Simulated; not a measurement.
## What DFT gives for K$_{4}$BeP$_{2}$

```
CELL_PARAMETERS angstrom
5.54394 0.00000 0.00000
-2.77197 4.80119 0.00000
0.00000 -3.20079 8.31128
ATOMIC_POSITIONS crystal
P 0.07885 0.15770 0.23655
P 0.92115 0.84230 0.76345
K 0.37662 0.75324 0.12986
K 0.62338 0.24676 0.87014
K 0.20862 0.41724 0.62586
K 0.79138 0.58276 0.37414
Be 0.00000 0.00000 0.00000
```

Level: r2SCAN, no spin polarisation; 500 eV; 6×6×6 Γ-centred mesh; fermi-dirac occupations (width 0.0123 eV); the program, fixed geometry.

Task: Is there a gap, and of what kind?

Result: The gap is 1.60 eV, indirect (the least direct gap found is 1.65 eV).

Task: Which atom feels the largest force, and which way?

Result: The largest is on P1 (and as large on other atoms): 0.22 eV/Å, components (0.00, 0.00, 0.22). It makes 180° with the line to a nearest neighbour, Be7 at 1.97 Å, pointing away from it.

Task: Is it stable against the elements?

Result: -0.52 eV an atom against the elements' usual phases (free molecules for gases, crystals otherwise, with no correction for O₂ or N₂), so it is bound against them; other compounds may still compete. Relaxing would lower it.

Task: What is the character of the valence top and the conduction bottom?

Result: Within 0.7 eV of the edges, the states project mainly on P p (89 %) below the gap and on K s (56 %) and P s (18 %) above it.

Origin: a database entry at a rescaled volume.

The run behind this (7 atoms in its input) took 97 s on one thread (processor not recorded). Launch command: `dft run input.yaml --threads 1 --pin off --max-ram 2560MiB --backend cpu --events-out ev --progress --plain --runs-dir out`. The program was a development build.
